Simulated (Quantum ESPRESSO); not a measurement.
## NiH2O2 under changes of volume

One of the cells (7.800 Å³/atom); the others are scaled copies at fixed shape and fractional positions:

```
CELL_PARAMETERS angstrom
3.12680 0.00000 0.00000
-1.56340 2.70789 0.00000
0.00000 0.00000 4.60600
ATOMIC_POSITIONS crystal
Ni 0.00000 0.00000 0.00000
O 0.66667 0.33333 0.78470
O 0.33333 0.66667 0.21530
H 0.66667 0.33333 0.54630
H 0.33333 0.66667 0.45370
```

```yaml
Program: Quantum ESPRESSO 7.5
Functional: PBEsol
Potentials_or_basis: GBRV 1.5 PBEsol
Cutoff: 612 eV
Density_cutoff: 4898 eV
k_mesh: 10 × 10 × 6
Occupations: fermi-dirac, width 0.05 eV
Spin: collinear spin, ferromagnetic start
Starting_moments: "[1.0, 0.0, 0.0, 0.0, 0.0] μB"
```

| volume (Å³/atom) | energy over the lowest point (meV/atom) | pressure (GPa) |
| --- | --- | --- |
| 7.332 | ? | ? |
| 7.488 | 38.39 | -7.6 |
| 7.644 | 47.06 | -10.5 |
| 7.800 | 58.41 | -13.1 |
| 7.956 | 72.12 | -15.4 |
| 8.112 | 87.94 | -17.4 |
| 8.268 | 0.00 | -18.7 |

Q: What does the run at 7.332 Å³/atom give?

A: Energy over the lowest point 32.69 meV/atom; pressure -4.4 GPa.

The energies don't lie on one smooth curve, so no fit is given. The run at 8.268 Å³/atom lies farthest off; its moment of 2.00 μB against 0.00 to 0.00 μB shows that it ended in another magnetic state.

Energies are extrapolated to zero smearing.

Caveats: a cell with one magnetic atom can't hold antiferromagnetic order, which such compounds often take (some runs).

Cost: 7 timed runs behind this (PBEsol single point; inputs of 5 atoms) took 62 to 92 s of wall time each (median 68 s), on 2 MPI ranks of Intel Xeon Platinum 8488C (Sapphire Rapids). Launch command: `OMP_NUM_THREADS=1 mpirun -n 2 pw.x -nk 2 -in pw.in > pw.out`. The hosts were shared with other jobs, which can slow a run.
